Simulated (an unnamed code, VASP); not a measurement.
## One calculation of SrTe, two programs

```xyz
2
Lattice="0.0000 3.3076 3.3076 3.3076 0.0000 3.3076 3.3076 3.3076 0.0000" Properties=species:S:1:pos:R:3 pbc="T T T"
Sr    0.0000    0.0000    0.0000
Te    3.3076    3.3076    3.3076
```

The cell comes from a database or a generator and needn't be the stable form of this composition.

Alike in both runs: functional PBE; dispersion D3(BJ); k mesh 8 × 8 × 8; occupations gaussian, width 0.02 eV; no spin polarisation.

The unnamed code relaxed the structure, and its values are those at the end. VASP's run is a single point on that final structure, the one shown.

|  | VASP | unnamed code |
| --- | --- | --- |
| version | VASP 6.6.1 | unnamed code |
| potentials or method | VASP PAW PBE potentials, release 64 (Sr_sv, Te) | scalar-relativistic, plane waves, PAW |
| plane-wave cutoff (eV) | 520 | 420 |
| valence electrons in the cell | 16 | 26 |

The unnamed code gave:

| Property | Result |
| --- | --- |
| gap on the k mesh at the Fermi level (eV) | 1.67 |
| least direct gap on the mesh (eV) | 2.42 |
| pressure (GPa) | 0.0 |

**Question.** Estimate VASP's values.

**Answer.** gap on the k mesh at the Fermi level (eV): 1.64; least direct gap on the mesh (eV): 2.40; pressure (GPa): 0.1.

The two sets of potentials don't hold the same shells in valence.

Caveats: spin-orbit coupling is left out, which moves the levels of the heavy elements. A k mesh can miss the band edges. As with any semilocal functional, this PBE gap is likely too small.
